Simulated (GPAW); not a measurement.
Here is a GPAW 26.7.0 calculation.

Contents of run.py:

```python
from ase import Atoms
from ase.dft.bandgap import bandgap
from ase.io import write
from ase.units import GPa
from gpaw import GPAW, PW

atoms = Atoms(['Ho', 'Sb'],
              cell=[[0.0, 3.065, 3.065],
                    [3.065, 0.0, 3.065],
                    [3.065, 3.065, 0.0]],
              scaled_positions=[[0.0, 0.0, 0.0],
                                [0.5, 0.5, 0.5]],
              pbc=True)
atoms.set_initial_magnetic_moments([5.0, 0.0])

calc = GPAW(mode=PW(600),
            xc='MGGA_X_R2SCAN+MGGA_C_R2SCAN',
            kpts={'size': (6, 6, 6), 'gamma': True},
            occupations={'name': 'fermi-dirac', 'width': 0.05},
            nbands=33,
            maxiter=120,
            txt='gpaw.txt')
atoms.calc = calc
energy = atoms.get_potential_energy()
forces = atoms.get_forces()
stress = atoms.get_stress()
calc.write('gs.gpw')
write('result.traj', atoms)
print(f'Energy: {energy:.6f} eV')
print('Forces (eV/A):')
print(forces.round(4))
print('Stress (GPa):', (stress / GPa).round(3))
print('Moments:', calc.get_magnetic_moments().round(3))
print('Fermi level:', round(calc.get_fermi_level(), 4), 'eV')
print(f'Gap: {bandgap(calc)[0]:.4f} eV, direct: {bandgap(calc, direct=True)[0]:.4f} eV')
```

Potentials or basis: GPAW PAW data sets (gpaw-data 1.2.1), pw.

The run is started by

```console
$ OMP_NUM_THREADS=1 python run.py
```

Q: What does it give for the band gap on the k mesh?

A: None (metal or under the smearing width).

Q: Predict the net moment.

A: 3.80 μB per cell.

Caveat: the cutoff is short for stress and forces, so pressures can be off by a GPa or more; one-centre terms of the f shell are cut off; the magnetic or orbital state may not be the lowest; the PAW data sets were made with another functional, which shifts forces and pressure a little; spin-orbit coupling is left out, which moves the levels of the heavy elements; without U or exact exchange the f levels are misplaced, which can close gaps and shift moments and volumes. The state reached can hang on the start; a lower one may exist.

Time and hardware: a run of the r2SCAN single point behind this (2 atoms in its input) needed 3.5 min of wall time on one thread of Arm Neoverse V2. The host was shared with other jobs.
